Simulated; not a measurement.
Method: DFT PBE, scalar-relativistic, plane waves, PAW, and for the lanthanide a 4f-in-core norm-conserving potential. Cutoff 630 eV, Γ-centred meshes of about 0.25 Å⁻¹ or finer for metals and 0.3 Å⁻¹ for insulators (2π included), Gaussian smearing. No spin polarisation.

Relaxed structures of DyCu, with energies over the first row. Coordination counts all near atoms (those within 1.25 times the shortest distance at each site; a plus sign parts nearer from farther groups).

```tsv
#	form	sites	V (Å³/atom)	coordination	ΔE (meV/atom)
1	caesium chloride type, Pm-3m	Dy 1b; Cu 1a	20.8	Dy 8+6, Cu 8+6	0
2	P6_3/mmc	Dy 2c; Cu 2a	22.5	Dy 6+6, Cu 2	175
```

A further structure, relaxed alike:

```cif
data_structure
_symmetry_space_group_name_H-M 'P 1'
_symmetry_Int_Tables_number 1
_cell_length_a 3.7959
_cell_length_b 3.7959
_cell_length_c 3.7299
_cell_angle_alpha 90.000
_cell_angle_beta 90.000
_cell_angle_gamma 120.000
_cell_volume 46.54
loop_
_atom_site_label
_atom_site_type_symbol
_atom_site_fract_x
_atom_site_fract_y
_atom_site_fract_z
_atom_site_occupancy
Dy1 Dy 0.00000 0.00000 0.50000 1
Cu1 Cu 0.66667 0.33333 0.00000 1
```

Q: Where does it fall in the ranking, and at what energy?

A: It is the highest, 219 meV/atom above row 1, with space group P-6m2 (No. 187) and 23.3 Å³/atom; it is of the tungsten carbide type. Counting all near atoms, this cell has Dy 6, Cu 6 and row 1 has Dy 8+6, Cu 8+6. Dy has 6 Cu at 2.88 Å and 8 Dy at 3.73–3.80 Å; Cu is surrounded by 6 Dy at 2.88 Å.

With atoms moved at random, row 1 came back. Row 2 and the further cell had no clear such test and can be saddle points. Row 1 has the structure into which a cell as deposited in COD relaxes.

The lanthanide is trivalent by construction, without f bands, f moments or other valences.

Wall time of the runs, where recorded: PBE cell relaxation (5 runs, 2 to 4 atoms), 38 s to 2.1 min each on one thread; PBE phonon run, 25 min on 3 threads. They ran on Arm Neoverse V2. Launch command of the longest: `dft run input.yaml --threads 3 --pin off --max-ram 8448MiB --backend cpu --events-out ev --progress --plain --runs-dir out`. Each time covers all that its run computed. The hosts were shared, so the times are rough. The program was a development build.
